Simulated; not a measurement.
Input, command and steps of a relaxation.

```yaml
crystal:
  lattice:
    - [3.4036116107, 0.0, 0.0]
    - [0.0, 3.4036116107, 0.0]
    - [0.0, 0.0, 7.7170803645]
  atoms:
    - { symbol: Nb, position: [0.5, 0.0, 0.2550177993] }
    - { symbol: Nb, position: [0.0, 0.5, 0.7449822007] }
    - { symbol: Si, position: [0.0, 0.0, 0.0] }
    - { symbol: Si, position: [0.5, 0.5, 0.0] }
    - { symbol: As, position: [0.5, 0.0, 0.6100682631] }
    - { symbol: As, position: [0.0, 0.5, 0.3899317369] }
basis:
  ecutwfc: 420
kpoints:
  mp_grid: { grid: [10, 10, 6] }
hamiltonian:
  xc: pbesol
scf:
  occupations: { method: gaussian, width: 0.1 }
output:
  forces: true
  stress: true
  eigenvalues: true
relax:
  adjacent_minimum: "off"
  f_tol: 0.01
  max_steps: 30
  cell: { stress_tol: 0.1, fix: [volume] }
```

```bash
dft run input.yaml --threads 1 --pin off --max-ram 2560MiB --backend cpu --events-out ev --progress --plain --runs-dir out
```

Computed with DFT PBEsol, scalar-relativistic, plane waves, PAW.

The volume is held at 0.94 times that of the relaxed cell.

Of 4 frames 3 are shown, positions in Å and forces in eV/Å; the SCF threshold varies from step to step. Steps run on the plane waves of an earlier cell, with a Pulay correction in the pressure. The basis is chosen afresh for the last frame, the zero of the energies, and at times for earlier ones too; energy and pressure step there, also at an unchanged geometry.

```xyz
6
Lattice="3.4036 0.0000 0.0000 0.0000 3.4036 0.0000 0.0000 0.0000 7.7171" Properties=species:S:1:pos:R:3:forces:R:3 pbc="T T T" step=1 free_energy_over_end_meV_per_atom=0.09 pressure_GPa=11.84
Nb    1.7018    0.0000    1.9680    0.0000    0.0000    0.0621
Nb    0.0000    1.7018    5.7491    0.0000    0.0000   -0.0621
Si    0.0000    0.0000    0.0000    0.0000    0.0000    0.0000
Si    1.7018    1.7018    0.0000    0.0000    0.0000    0.0000
As    1.7018    0.0000    4.7079    0.0000    0.0000   -0.0557
As    0.0000    1.7018    3.0091    0.0000    0.0000    0.0557
6
Lattice="3.4012 0.0000 0.0000 0.0000 3.4012 0.0000 0.0000 0.0000 7.7280" Properties=species:S:1:pos:R:3:forces:R:3 pbc="T T T" step=2 free_energy_over_end_meV_per_atom=0.06 pressure_GPa=11.74
Nb    1.7006    0.0000    1.9754    0.0000    0.0000   -0.0580
Nb    0.0000    1.7006    5.7526    0.0000    0.0000    0.0580
Si    0.0000    0.0000    0.0000    0.0000    0.0000    0.0000
Si    1.7006    1.7006    0.0000    0.0000    0.0000    0.0000
As    1.7006    0.0000    4.7039    0.0000    0.0000    0.0460
As    0.0000    1.7006    3.0241    0.0000    0.0000   -0.0460
6
Lattice="3.4022 0.0000 0.0000 0.0000 3.4022 0.0000 0.0000 0.0000 7.7233" Properties=species:S:1:pos:R:3:forces:R:3 pbc="T T T" step=4 free_energy_over_end_meV_per_atom=0.00 pressure_GPa=11.78
Nb    1.7011    0.0000    1.9719    0.0000    0.0000    0.0005
Nb    0.0000    1.7011    5.7514    0.0000    0.0000   -0.0005
Si    0.0000    0.0000    0.0000    0.0000    0.0000    0.0000
Si    1.7011    1.7011    0.0000    0.0000    0.0000    0.0000
As    1.7011    0.0000    4.7059    0.0000    0.0000   -0.0012
As    0.0000    1.7011    3.0174    0.0000    0.0000    0.0012
```

The run took 58 s on 1 thread of Arm Neoverse V2, on a shared host, peak memory 0.52 GiB.